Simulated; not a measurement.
## Settings compared: BaTiO3

Run with:

```bash
dft run input.yaml --threads 1 --pin off --max-ram 2560MiB --backend cpu --events-out ev --progress --plain --runs-dir out
```

Input:

```yaml
crystal:
  lattice:
    - [3.97942939, 3.968328, 0.0]
    - [3.95726627, -3.968328, 0.0]
    - [0.01108156, 0.01105182, 3.96831809]
  atoms:
    - { symbol: Ba, position: [0.0, 0.0, 0.0] }
    - { symbol: Ba, position: [0.5, 0.5, 0.0] }
    - { symbol: Ti, position: [0.488, 0.0, 0.488] }
    - { symbol: Ti, position: [0.988, 0.5, 0.488] }
    - { symbol: O, position: [0.0116, 0.5, 0.0195] }
    - { symbol: O, position: [0.5116, 0.0, 0.0195] }
    - { symbol: O, position: [0.26555, 0.75395, 0.5116] }
    - { symbol: O, position: [0.76555, 0.25395, 0.5116] }
    - { symbol: O, position: [0.26555, 0.24605, 0.5116] }
    - { symbol: O, position: [0.76555, 0.74605, 0.5116] }
  symmetry: { tolerance: 0.0003 }
kpoints:
  mp_grid: { grid: [3, 3, 5], shift: [0, 0, 0] }
magnetization:
  spin_polarized: false
scf:
  occupations: { method: fermi_dirac, width: 0.0197 }
hamiltonian:
  pseudopotentials: { kind: paw }
  xc: r2scan
basis:
  ecutwfc: 500
output:
  forces: true
  stress: true
  eigenvalues: true
```

Origin of the cell: a database entry, scaled a little.

Output of this run (shortened):

```
SCF iter   1: F=—  HF=-20367.345516 eV  Δρ=2.08e-2  dr2=6.63e-1  dr2_τ=5.22e-1  defer=1
SCF iter   2: F=—  HF=-20367.583544 eV  Δρ=1.01e-2  dr2=7.14e-2  dr2_τ=3.39e-2  defer=53
SCF iter   3: F=—  HF=-20367.574662 eV  Δρ=3.58e-3  dr2=1.03e-2  dr2_τ=8.24e-4  defer=21
SCF iter   4: F=—  HF=-20367.573335 eV  Δρ=1.42e-3  dr2=1.71e-3  dr2_τ=2.68e-4  defer=21
SCF iter   5: F=—  HF=-20367.573080 eV  Δρ=3.07e-4  dr2=8.58e-5  dr2_τ=7.45e-6  defer=21
SCF iter   6: F=—  HF=-20367.573086 eV  Δρ=7.83e-5  dr2=8.45e-6  dr2_τ=5.91e-7  defer=21
SCF iter   7: F=—  HF=-20367.573085 eV  Δρ=2.45e-5  dr2=5.99e-7  dr2_τ=7.86e-8  defer=21
SCF iter   8: F=-20367.573085 eV  HF=-20367.573085 eV  Δρ=6.72e-6  dr2=5.86e-8  dr2_τ=6.82e-9
SCF 1 converged in 8 iterations: F = -20367.573085 eV  dr2 = 5.86e-8
SCF converged after 8 iterations
Free energy (F): -20367.573085 eV
Harris-Foulkes:  -20367.573085 eV  (|F-HF|=4.03e-8)
Internal energy: -20367.573085 eV  (E = F + TS)
E sigma→0 (E₀):  -20367.573085 eV
Fermi energy:    11.716704 eV
--- Per-component energies (eV) ---
  E_band       = -315.422773
  E_kinetic    = 1957.147025
  E_local      = -4165.858520  (includes V_loc(G=0)·N_el)
  E_nonlocal   = 400.232368
  E_hartree    = 1637.739541
  E_xc         = -952.977140
  E_vxc        = -1211.736428  (∫ρ·V_xc dr)
  E_paw        = -13571.751609  (= ΣΔE_a)
  E_vpaw       = -644.228019  (= ΣTr[D̂ρ^β])
  E_aug_tail   = 0.006386  (compensation charges beyond the density's cutoff)
  E_vtau       = 73.536647  (kinetic-family band-sum trace: ∫τ·v_τ [+ j·A + Jᵃ·Aᵃ] dr)
  E_ewald      = -5671.553406
  E_core_change = -0.557728  (= ΣΔE_core)
  E_smearing   = -0.000000  (= −TS)
  Σ components = -20367.573085   (vs F -20367.573085, Δ=0.00e0)
--- Forces (eV/Å), atoms counted from 1 ---
  atom   1  Ba     0.017688     0.017639     0.017545
  atom   2  Ba     0.017688     0.017639     0.017545
[… 3 lines left out …]
  atom   6  O      0.016195     0.016149    -0.187817
  atom   7  O     -0.185663     0.016398     0.013902
  atom   8  O     -0.185663     0.016398     0.013902
  atom   9  O      0.015879    -0.185708     0.013903
  atom  10  O      0.015879    -0.185708     0.013903
  max |Σ_I F_I| component: 8.37e-5 eV/Å
--- Stress (GPa, compression-positive) ---
        6.861501      -0.105904      -0.108909
       -0.105904       6.862093      -0.108605
       -0.108909      -0.108605       6.812652
  P = ⅓ Tr σ = 6.8454 GPa (68.454 kbar)
```

The same input was run again with these changes:

1. `scf.algorithm` default → direct_min; `scf.mixing.algorithm` default → anderson; `scf.mixing.beta` default → 0.3
2. `scf.convergence.dr2_threshold` default → 1.0e-08
3. `hamiltonian.pseudopotentials` { kind: paw } → { kind: nc, accuracy: standard }
4. `basis.ecutwfc` 500 → "520 ev"; `scf.max_iter` default → 80

| run | end | SCF iterations | P (GPa) | max force component (eV/Å) | moment (μB) | ΔE(σ→0) (meV/atom) |
| --- | --- | --- | --- | --- | --- | --- |
| base | converged | 8 | 6.85 | 0.188 | – | 0 |
| 1 | converged | 6 | 6.85 | 0.188 | – | 0.00 |
| 2 | converged | 9 | 6.85 | 0.188 | – | 0.00 |
| 3 | converged | 9 | 6.07 | 0.192 | – | – |
| 4 | input refused | 0 | – | – | – | – |

Energies are compared only where functional, datasets, charge and starting cell are the same.

Run 3: the cutoff lies below the datasets' advice; the norm-conserving files were made for PBE, not for this functional.

The base run ran for 18 s on 1 thread of Intel(R) Xeon(R) Platinum 8488C (Sapphire Rapids), with other jobs on the host, peak memory 0.7 GiB, from the program's own first density.
